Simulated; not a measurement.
Level of theory: DFT PBE, scalar-relativistic, plane waves, PAW. All cells share a 420 eV cutoff and Γ-centred k meshes spaced at most about 0.3 Å⁻¹ (about 0.25 or finer for metals, 2π included). No spin polarisation.

All energies are static (0 K, no zero-point motion).

Question: Order these relaxed structures of Ti2Ga by energy, lowest first, with the energy over the lowest of them.
A.

```xyz
3
Lattice="1.4793 0.8541 6.7402 -1.4793 0.8541 6.7402 0.0000 -1.7082 6.7402" Properties=species:S:1:pos:R:3 pbc="T T T"
Ti    0.0000    0.0000   15.7418
Ti    0.0000    0.0000    4.4789
Ga    0.0000    0.0000    0.0000
```

B.

```xyz
6
Lattice="4.5300 0.0000 0.0000 -2.2650 3.9231 0.0000 0.0000 0.0000 5.4711" Properties=species:S:1:pos:R:3 pbc="T T T"
Ti    2.2650    1.3077    1.3678
Ti    0.0000    2.6154    4.1034
Ti    0.0000    0.0000    0.0000
Ti    0.0000    0.0000    2.7356
Ga    2.2650    1.3077    4.1034
Ga    0.0000    2.6154    1.3678
```

Answer: B (0 meV/atom), A (212 meV/atom). Forms: B Ni2In type, P6_3/mmc; A R-3m. Counting all near atoms (those within 1.25 times the shortest distance at each site; a slash parts the counts of unlike sites): B has Ti 11/14, Ga 11; A has Ti 12, Ga 12. Origin: A, invented; B, reached from a cell as deposited in COD, among other starts.

Cells relaxed within their symmetry can be saddle points. Some structure types and database cells were kept out of the candidates from the start, so a known form may be missing.
